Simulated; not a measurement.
**One run on GdPd₃ (Pm-3m): exchange couplings and spin waves by the force theorem**

These are results of an electronic-structure code, DFT, PBE, PAW with the program's default frozen-core files, scalar-relativistic, not measurements.

Command: `dft run input.yaml --threads 2 --pin off --max-ram 6144MiB --backend cpu --events-out ev --progress --plain --runs-dir out`

```yaml
crystal:
  lattice:
    - [4.08, 0.0, 0.0]
    - [0.0, 4.08, 0.0]
    - [0.0, 0.0, 4.08]
  atoms:
    - { symbol: Gd, position: [0.0, 0.0, 0.0], spin: 6.9 }
    - { symbol: Pd, position: [0.0, 0.5, 0.5] }
    - { symbol: Pd, position: [0.5, 0.0, 0.5] }
    - { symbol: Pd, position: [0.5, 0.5, 0.0] }
magnetization:
  spin_polarized: true
kpoints:
  mp_grid: { grid: [8, 8, 8] }
  band_path:
    path:
      - [0.0, 0.0, 0.0]
      - [0.0, 0.5, 0.0]
      - [0.5, 0.5, 0.0]
      - [0.0, 0.0, 0.0]
      - [0.5, 0.5, 0.5]
      - [0.0, 0.5, 0.0]
      - [0.5, 0.5, 0.5]
      - [0.5, 0.5, 0.0]
    npoints: 8
scf:
  occupations: { method: fermi_dirac, width: 0.05 }
hamiltonian:
  xc: pbe
  pseudopotentials: { kind: paw }
output:
  eigenvalues: false
  eigenstates:
    nscf_kmesh: { grid: [8, 8, 8] }
    top_band: c53
    exchange_couplings: { magnetic: [{ species: Gd }] }
```

The program prints:

```
settings of this run that can trade accuracy for cost: output.eigenvalues: false. Do not mix this run's numbers with those of runs without the same settings; the input reference describes each key
Engine: dft
Pseudopotentials: kind: paw
Pseudopotential: Gd, paw, valence charge 18, recommended cutoff 420 eV (normal), Gd.paw
Pseudopotential: Pd, paw, valence charge 18, recommended cutoff 420 eV (normal), Pd.paw
Functional definition: PBE
  parameter kappa = 0.804
  parameter beta = 0.06672455060314922
  exchange = pbe_x(kappa = kappa, mu = beta*pi^2/3)
  correlation = pbe_c(beta = beta)
Crystal: 4 atoms, lattice volume = 67.917 Å³
Basis set: ecut = 420 eV, 1357 PW (Γ)
Bands: 48, of which v1, the nominal top of the filled ones, is band 36 counted from 1 (35 counted from 0)
Symmetry: 48 space group operations
Space group: Pm-3m (ITA 221), of the structure as read, at distance tolerance 4.1e-5 Å
Magnetic group: BNS 221.92 (UNI 1594), of the structure as read, at distance tolerance 4.1e-5 Å
k-points: 35 of 512
Non-local potential: Gd, projectors of the file, l = 0: 3, l = 1: 2, l = 2: 2, l = 3: 3
Non-local potential: Pd, projectors of the file, l = 0: 2, l = 1: 2, l = 2: 2, l = 3: 1
PAW form: soft (Blöchl's): semilocal exchange-correlation on the pseudo side does not see the compensation charge
PAW one-centre angular grid: Gd, 590 points (default); XC on 64 Gauss nodes
PAW one-centre angular grid: Pd, 590 points (default); XC on 64 Gauss nodes
Initial density: superposition of atomic densities (chi_scale 0.1, normalization cell, long waves kept (reshape's long-wave potential 0.00 eV rms))
Starting moments: Σ|m| = 6.9 μB on 1 of 4 sites
Initial wavefunctions: pseudopotential atomic-orbital guess
Functional: x = pbe(κ = 0.804, μ = 0.2195149727645171), c = pbe(β = 0.06672455060314922)
SCF iter   1: F=—  HF=-30271.048101 eV  |F-HF|=—  |Δ(HF+E_count)|=         —  Δρ=1.71e-1 (↑1.71e-1 ↓1.70e-1)  dr2=1.33e2  dr2_m=2.08e-2  M=7.008 μB ∫|m|=7.087 μB  β_m=0.30  ethr=3.10e-3  ⟨swp⟩=6.3  Hψ=11807  notcnv=0
Mixer restart at iter 1: flushing history
preconditioner: auto → Kerker (q_TF=auto, 2.755 Å⁻¹)  [metal: Δε(μ)=0.017 eV  Ē_g=8.572 eV  σ=0.050 eV  W_gap=0.09  n_scr=26 (ndim 8)  ℏωp=30.6 eV  f_vac=0.000  D(μ)=4.36/eV (n_scr^D=32)]
spin=Collinear: Kerker preconditioning applied to the charge; magnetization (m = ρ↑ − ρ↓) channel mixes plain (no charge-response kernel on spin).
SCF iter   2: F=—  HF=-30255.341513 eV  |F-HF|=—  |Δ(HF+E_count)|=    1.57e1  Δρ=4.86e-2 (↑4.50e-2 ↓4.86e-2)  dr2=1.02e1  dr2_m=3.31e-2  M=6.990 μB ∫|m|=6.991 μB  β_m=0.35  ethr=3.10e-3  ⟨swp⟩=3.8  Hψ=7902  notcnv=0  defer=67
SCF iter   3: F=—  HF=-30253.796187 eV  |F-HF|=—  |Δ(HF+E_count)|=    1.55e0  Δρ=2.00e-2 (↑1.86e-2 ↓2.00e-2)  dr2=8.36e-1  dr2_m=4.88e-2  M=7.013 μB ∫|m|=7.013 μB  β_m=0.45  ethr=3.10e-3  ⟨swp⟩=2.3  Hψ=5955  notcnv=0  defer=146
SCF iter   4: F=—  HF=-30253.824919 eV  |F-HF|=—  |Δ(HF+E_count)|=   2.87e-2  Δρ=1.31e-2 (↑8.71e-3 ↓1.31e-2)  dr2=1.60e-1  dr2_m=2.89e-2  M=7.014 μB ∫|m|=7.015 μB  β_m=0.64  ethr=1.16e-3  ⟨swp⟩=2.4  Hψ=5058  notcnv=0  defer=153
SCF iter   5: F=—  HF=-30254.057231 eV  |F-HF|=—  |Δ(HF+E_count)|=   2.32e-1  Δρ=7.70e-3 (↑1.91e-3 ↓7.70e-3)  dr2=6.79e-2  dr2_m=7.96e-3  M=7.031 μB ∫|m|=7.037 μB  β_m=0.82  ethr=2.23e-4  ⟨swp⟩=2.6  Hψ=6742  notcnv=0  defer=153
SCF iter   6: F=—  HF=-30254.087243 eV  |F-HF|=—  |Δ(HF+E_count)|=   3.00e-2  Δρ=1.10e-3 (↑9.67e-4 ↓1.10e-3)  dr2=4.13e-3  dr2_m=1.14e-4  M=7.021 μB ∫|m|=7.041 μB  β_m=0.84  ethr=9.43e-5  ⟨swp⟩=2.3  Hψ=5818  notcnv=0  defer=158
SCF iter   7: F=—  HF=-30254.087710 eV  |F-HF|=—  |Δ(HF+E_count)|=   4.67e-4  Δρ=5.97e-4 (↑4.17e-4 ↓5.97e-4)  dr2=1.32e-3  dr2_m=2.32e-5  M=7.018 μB ∫|m|=7.037 μB  β_m=0.92  ethr=5.74e-6  ⟨swp⟩=2.0  Hψ=5246  notcnv=0  defer=158
SCF iter   8: F=—  HF=-30254.087418 eV  |F-HF|=—  |Δ(HF+E_count)|=   2.92e-4  Δρ=2.13e-4 (↑2.13e-4 ↓1.70e-4)  dr2=1.48e-4  dr2_m=9.67e-7  M=7.017 μB ∫|m|=7.035 μB  β_m=0.96  ethr=1.84e-6  ⟨swp⟩=2.0  Hψ=5048  notcnv=0  defer=158
SCF iter   9: F=—  HF=-30254.087377 eV  |F-HF|=—  |Δ(HF+E_count)|=   4.13e-5  Δρ=5.93e-5 (↑5.03e-5 ↓5.93e-5)  dr2=1.36e-5  dr2_m=7.09e-8  M=7.016 μB ∫|m|=7.035 μB  β_m=0.98  ethr=2.06e-7  ⟨swp⟩=1.8  Hψ=4015  notcnv=0  defer=158
SCF iter  10: F=—  HF=-30254.087375 eV  |F-HF|=—  |Δ(HF+E_count)|=   2.07e-6  Δρ=2.12e-5 (↑7.45e-6 ↓2.12e-5)  dr2=6.51e-7  dr2_m=4.12e-8  M=7.016 μB ∫|m|=7.035 μB  β_m=0.94  ethr=1.88e-8  ⟨swp⟩=2.0  Hψ=4960  notcnv=0  defer=158
SCF iter  11: F=—  HF=-30254.087375 eV  |F-HF|=—  |Δ(HF+E_count)|=   2.53e-7  Δρ=5.79e-6 (↑5.79e-6 ↓4.22e-6)  dr2=5.31e-8  dr2_m=2.31e-9  M=7.016 μB ∫|m|=7.035 μB  β_m=0.91  ethr=9.05e-10  ⟨swp⟩=2.0  Hψ=5397  notcnv=0  defer=158
SCF iter  12: F=-30254.087375 eV  HF=-30254.087375 eV  |F-HF|=2.60e-8  |Δ(HF+E_count)|=   1.01e-8  Δρ=4.21e-6 (↑1.65e-6 ↓4.21e-6)  dr2=3.36e-8  dr2_m=1.64e-9  M=7.016 μB ∫|m|=7.035 μB  ethr=7.37e-11  ⟨swp⟩=8.7  Hψ=12233  notcnv=0
SCF 1 converged in 12 iterations: F = -30254.087375 eV  dr2 = 3.36e-8
  greatest PAW one-centre occupation: 1.000 electrons in one spin orbital (limit 2), on the Gd atom at site 0 (counted from 0), in its partial waves of l = 0
NSCF: frozen V_eff on 57 k-points
NSCF: frozen V_eff on 35 k-points
Exchange couplings: 0 of 2 parts done
Exchange couplings: 1 of 2 parts done
Exchange couplings: 0 of 3 parts done
Exchange couplings: 1 of 3 parts done
Exchange couplings: 2 of 3 parts done
SCF converged after 12 iterations
Magnetization: 7.0165 μB (39.5082 up, 32.4918 down)
Absolute magnetization: 7.0373 μB (∫|ρ↑−ρ↓|, with the PAW one-centre terms)
Spin contamination: 0.0398 ħ² per cell (⟨S²⟩ above its minimum at these occupations)
Per-site moments (μB) at R_I (Å): [(6.919374436693145, 1.1900607127369596), (0.0044345390116031025, 1.1900607127369596), (0.004434539011603705, 1.1900607127369596), (0.004434539011604708, 1.1900607127369596)]
Free energy (F): -30254.087375 eV
Harris-Foulkes:  -30254.087375 eV  (|F-HF|=2.60e-8)
Internal energy: -30254.075228 eV  (E = F + TS)
E sigma→0 (E₀):  -30254.081301 eV
Entropy (-TS):   -0.012147 eV (-3.037 meV/atom)
Fermi energy:    18.795167 eV
--- Per-component energies (eV) ---
  E_band       = -355.649027
  E_kinetic    = 1955.874137
  E_local      = -7175.434649  (includes V_loc(G=0)·N_el)
  E_nonlocal   = 939.988699
  E_hartree    = 2957.081671
  E_xc         = -743.784155
  E_vxc        = -893.766187  (∫ρ·V_xc dr)
  E_paw        = -17702.210381  (= ΣΔE_a)
  E_vpaw       = -1096.481081  (= ΣTr[D̂ρ^β])
  E_aug_tail   = 0.000554  (compensation charges beyond the density's cutoff)
  E_ewald      = -10485.591104
  E_smearing   = -0.012147  (= −TS)
  E_closure    = -0.000000  (closes the sum)
  Σ components = -30254.087375   (vs F -30254.087375, Δ=0.00e0)
--- Band table (eV; the first three rows and the last of 70) ---
  k-point 0 ↑: bands = ["-65.0789", "-65.0502", "-65.0502", "-30.9062", "-30.9062", "-30.9062", "-30.8455", "-30.8455", "-30.8455", "-30.6683", "-30.6683", "-30.6683", "-25.2137", "-2.6874", "-2.6874", "-2.6874", "12.5703", "13.9501", "13.9501", "14.3794", "14.4588", "14.4588", "14.4588", "15.2846", "15.2846", "15.2846", "15.2977", "15.2977", "15.2977", "15.3055", "16.5235", "16.5235", "16.5235",  …
  k-point 1 ↑: bands = ["-65.0779", "-65.0512", "-65.0502", "-30.9031", "-30.9031", "-30.9025", "-30.8465", "-30.8465", "-30.8458", "-30.6731", "-30.6704", "-30.6704", "-25.2118", "-2.7152", "-2.6903", "-2.6903", "12.7724", "14.0600", "14.0711", "14.4719", "14.5058", "14.5627", "14.5627", "15.2735", "15.2735", "15.2795", "15.3042", "15.3042", "15.3107", "15.3160", "16.4504", "16.6039", "16.6039",  …
  k-point 2 ↑: bands = ["-65.0752", "-65.0538", "-65.0502", "-30.8948", "-30.8948", "-30.8928", "-30.8496", "-30.8496", "-30.8464", "-30.6854", "-30.6755", "-30.6755", "-25.2072", "-2.7815", "-2.6973", "-2.6973", "13.3368", "14.3303", "14.4040", "14.6287", "14.7108", "14.8464", "14.8464", "15.2508", "15.2508", "15.2654", "15.3425", "15.3425", "15.3571", "15.3644", "16.2481", "16.8018", "16.8018",  …
  k-point 34 ↓: bands = ["-65.0572", "-65.0572", "-65.0572", "-30.9310", "-30.9310", "-30.9310", "-30.8427", "-30.7847", "-30.7847", "-30.7847", "-30.6310", "-30.6310", "-22.1554", "-0.6303", "-0.6303", "-0.6303", "14.2469", "14.2469", "14.2469", "14.6646", "16.0218", "16.0218", "16.0218", "16.7039", "16.7039", "16.7039", "16.8811", "16.8811", "18.4698", "18.4698", "18.4698", "19.2655", "20.3223", …
settings of this run that can trade accuracy for cost: output.eigenvalues: false. Do not mix this run's numbers with those of runs without the same settings; the input reference describes each key
```

exchange_couplings.tsv:

```
# site	partner	cell_1	cell_2	cell_3	displacement_x_ang	displacement_y_ang	displacement_z_ang	distance_ang	coupling_mev
# format = dft-exchange-couplings/3
# nscf_kmesh_grid = 8 8 8
# n_bands = 89
# mesh_fermi_ev = 18.795
# occupation_method = fermi_dirac
# smearing_width_ev = 0.05
# xc_rung = gga
# a1_ang = 4.08 0 0
# a2_ang = 0 4.08 0
# a3_ang = 0 0 4.08
# atom = 0 Gd magnetic 0 0 0 7.0085 18.298 0.23616 -
# atom = 1 Pd relaxed 0 0.5 0.5 0.0014859 0.00082284 4.4631e-06 -
# atom = 2 Pd relaxed 0.5 0 0.5 0.0014859 0.00082284 4.4631e-06 -
# atom = 3 Pd relaxed 0.5 0.5 0 0.0014859 0.00082284 4.4631e-06 -
# moments = constrained
# kernel_scale = 1
# constrained_moments_mub = 6.9177
# turning_moments_mub = 7.013
# rigid_open_turn_ev = -0.0044621
# field_residual = 0.00043092
# moved_by_upper_bands = 0.035175
# mean_field_moved_by_upper_bands = 0.055828
# mean_field_temperature_k = 13.597
# mean_field_q_frac = 0.375 0.375 0.375
# no_ordering_temperature = state_not_lowest
# no_stiffness = state_not_lowest
# whole_within_ang = 16.32
0	0	-1	0	0	-4.08	0	0	4.08	-0.29714
0	0	0	-1	0	0	-4.08	0	4.08	-0.29714
0	0	0	0	-1	0	0	-4.08	4.08	-0.29714
0	0	0	0	1	0	0	4.08	4.08	-0.29714
0	0	0	1	0	0	4.08	0	4.08	-0.29714
0	0	1	0	0	4.08	0	0	4.08	-0.29714
0	0	-1	-1	0	-4.08	-4.08	0	5.77	0.0044957
0	0	-1	0	-1	-4.08	0	-4.08	5.77	0.0044957
0	0	-1	0	1	-4.08	0	4.08	5.77	0.0044957
0	0	-1	1	0	-4.08	4.08	0	5.77	0.0044957
0	0	0	-1	-1	0	-4.08	-4.08	5.77	0.0044957
0	0	0	-1	1	0	-4.08	4.08	5.77	0.0044957
0	0	0	1	-1	0	4.08	-4.08	5.77	0.0044957
0	0	0	1	1	0	4.08	4.08	5.77	0.0044957
0	0	1	-1	0	4.08	-4.08	0	5.77	0.0044957
0	0	1	0	-1	4.08	0	-4.08	5.77	0.0044957
0	0	1	0	1	4.08	0	4.08	5.77	0.0044957
[...]
```

magnon_bands.tsv:

```
# distance_inv_ang	q_1	q_2	q_3	is_on_mesh	least_cost_mev	mode	energy_mev	sense
# format = dft-magnon-bands/1
# nscf_kmesh_grid = 8 8 8
# whole_turn_by_bands_mev = 118.09
# magnetic_atoms = 0
# least_rotation_mev = -4.8716
# least_rotation_q_frac = 0.375 0.375 0.375
# least_rotation_pattern = 1 0
0	0	0	0	1	0	1	0	1
0.09625	0	0.0625	0	0	-0.52268	1	-0.29812	1
0.1925	0	0.125	0	1	-1.4431	1	-0.82308	1
0.28875	0	0.1875	0	0	-1.8594	1	-1.0605	1
0.385	0	0.25	0	1	-1.89	1	-1.078	1
0.48125	0	0.3125	0	0	-2.0817	1	-1.1873	1
0.5775	0	0.375	0	1	-2.3415	1	-1.3355	1
0.67375	0	0.4375	0	0	-2.3336	1	-1.331	1
0.77	0	0.5	0	1	-2.2458	1	-1.2809	1
0.86625	0.0625	0.5	0	0	-2.3105	1	-1.3179	1
0.9625	0.125	0.5	0	1	-2.4542	1	-1.3998	1
1.0587	0.1875	0.5	0	0	-2.6363	1	-1.5037	1
1.155	0.25	0.5	0	1	-2.9121	1	-1.661	1
1.2512	0.3125	0.5	0	0	-3.2766	1	-1.8689	1
1.3475	0.375	0.5	0	1	-3.5712	1	-2.0369	1
1.4437	0.4375	0.5	0	0	-3.6834	1	-2.1009	1
1.54	0.5	0.5	0	1	-3.693	1	-2.1064	1
1.6761	0.4375	0.4375	0	0	-3.6633	1	-2.0894	1
1.8122	0.375	0.375	0	1	-3.415	1	-1.9478	1
1.9483	0.3125	0.3125	0	0	-2.8876	1	-1.647	1
2.0845	0.25	0.25	0	1	-2.3532	1	-1.3422	1
2.2206	0.1875	0.1875	0	0	-2.254	1	-1.2856	1
2.3567	0.125	0.125	0	1	-2.0605	1	-1.1752	1
2.4928	0.0625	0.0625	0	0	-0.94101	1	-0.53673	1
2.6289	0	0	0	1	0	1	0	1
2.7956	0.0625	0.0625	0.0625	0	-1.2818	1	-0.73107	1
2.9624	0.125	0.125	0.125	1	-2.3568	1	-1.3442	1
3.1291	0.1875	0.1875	0.1875	0	-2.4636	1	-1.4052	1
3.2958	0.25	0.25	0.25	1	-3.1442	1	-1.7934	1
3.4625	0.3125	0.3125	0.3125	0	-4.3846	1	-2.5008	1
3.6292	0.375	0.375	0.375	1	-4.8716	1	-2.7786	1
3.7959	0.4375	0.4375	0.4375	0	-3.5321	1	-2.0146	1
3.9626	0.5	0.5	0.5	1	-2.3209	1	-1.3238	1
4.0987	0.4375	0.5	0.4375	0	-3.2155	1	-1.834	1
4.2348	0.375	0.5	0.375	1	-4.2021	1	-2.3967	1
4.371	0.3125	0.5	0.3125	0	-4.3623	1	-2.4881	1
4.5071	0.25	0.5	0.25	1	-3.7032	1	-2.1122	1
[...]
```

In the table E = −Σ J e_i·e_j over ordered pairs, so positive J favours parallel moments; the file's long notes are left out. The flag state_not_lowest says that some rotation lowers the energy by these couplings, so the mean-field temperature in the header isn't an ordering temperature of this state, and negative spin-wave energies mark the unstable rotations. Convergence in k wasn't tested.

Site moments (μB): Gd1 6.92, Pd2 0.00, Pd3 0.00, Pd4 0.00. Cell moment 7.02 μB.

The magnetic group in the log treats spin as a scalar label, without spin–orbit coupling.

Without U a semilocal functional puts the f levels too near the Fermi level, which can change moments and the order of magnetic states; site and cell moments are spin moments. Spin–orbit coupling is left out although heavy atoms are present. With open f shells a run can end in a state that isn't the lowest. These are results for the start and cell typed. The real compound can order otherwise, in a larger cell, or not at all, since semilocal functionals without spin fluctuations often overstate magnetism; near a collapse of the moment, mesh and smearing move it by tens of per cent.

It took 3.2 min on 2 threads of Arm Neoverse V1, on a shared host, peak memory 1.6 GiB.
